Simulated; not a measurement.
# Li: energy less free atoms and pressure against volume per atom

Results calculated with an electronic-structure code, not measured. Periodic Kohn-Sham DFT of a crystal at fixed atoms; pressure and stress are positive in compression; the energy is the free energy less that of spherical unpolarised free atoms; site moments are those in the method's own spheres, positive along +z.

Cell of the first row (space group P6_3/mmc, No. 194):
```
Li
1.0
      3.0480     0.0000     0.0000
     -1.5240     2.6397     0.0000
      0.0000     0.0000     4.9899
Li
2
Direct
  0.33333 0.66667 0.25000
  0.66667 0.33333 0.75000
```

Settings of every row: method all-electron LAPW; functional PBE; relativity scalar; k mesh 15x15x8; filling fermi-dirac; smearing width 0.03 eV; basis error target 0.25 meV/atom; nucleus gaussian.

Atom start moment: 0 on all atoms.

| row | volume per atom (Å³) | energy less free atoms (eV/atom) | pressure (GPa) |
| --- | --- | --- | --- |
| 1 | 20.074 | -1.9025 | 0.107 |
| 2 | 20.917 | ? | ? |
| 3 | 21.344 | -1.9001 | -0.68 |
| 4 | 21.771 | -1.898 | -0.9 |
| 5 | 22.625 | -1.8921 | -1.286 |

Question: what energy less free atoms and pressure should row 2 give?

Worked fit of energy less free atoms. Take u = (V_r/V)^(2/3) − 1 with V_r = 21.558 Å³ an atom, which is twice the finite (Eulerian) strain; such expansions in the strain, on which the Birch-Murnaghan equation of state is built, carry the rest volume and the bulk modulus. The shown rows have u = 0.0487, 0.00667, -0.00653, -0.03169. Least squares give energy less free atoms = −1.89912 − 0.1615 × u + 1.891 × u² eV/atom; a straight line predicts inner rows, each left out in turn, worse (root mean square 0.0019 against 2.9e-05 eV/atom). All shown rows lie on it to the printed digit. Its lowest point lies at u = 0.0427, or V = 20.25 Å³ an atom, and the curvature there gives the bulk modulus at fixed shape and fractions, B = (4/9)(1 + u)² E″(u)/V = 14.5 GPa. Letting shape and atoms relax would as a rule lower it, by much in layered, chain or molecular crystals. The withheld row has u = 0.02033, so the fit gives −1.89912 − 0.1615 × (0.02033) + 1.891 × (0.02033)² = -1.9016 eV/atom.

The calculation gave -1.9016 eV/atom. The fit meets it to the printed digit.

Worked fit of pressure. Take u = (V_r/V)^(2/3) − 1 with V_r = 21.558 Å³ an atom, which is twice the finite (Eulerian) strain; such expansions in the strain, on which the Birch-Murnaghan equation of state is built, carry the rest volume and the bulk modulus. The shown rows have u = 0.0487, 0.00667, -0.00653, -0.03169. Least squares give pressure = −0.7928 + 16.71 × u + 36.24 × u² GPa; a straight line predicts inner rows, each left out in turn, worse (root mean square 0.037 against 0.00067 GPa). All shown rows lie on it to the printed digit. The pressure vanishes at u = 0.0434, or V = 20.23 Å³ an atom, and there the bulk modulus at fixed shape and fractions is B = −V dP/dV = (2/3)(1 + u) dP/du = 13.8 GPa. Letting shape and atoms relax would as a rule lower it, by much in layered, chain or molecular crystals. The withheld row has u = 0.02033, so the fit gives −0.7928 + 16.71 × (0.02033) + 36.24 × (0.02033)² = -0.438 GPa.

The calculation gave -0.438 GPa. The fit meets it to the printed digit.

Cost: 5 timed runs behind this (inputs of 2 atoms) needed 2.3 to 3 s of wall time each (median 2.5 s), on one thread (processor not recorded). The program was a development build.
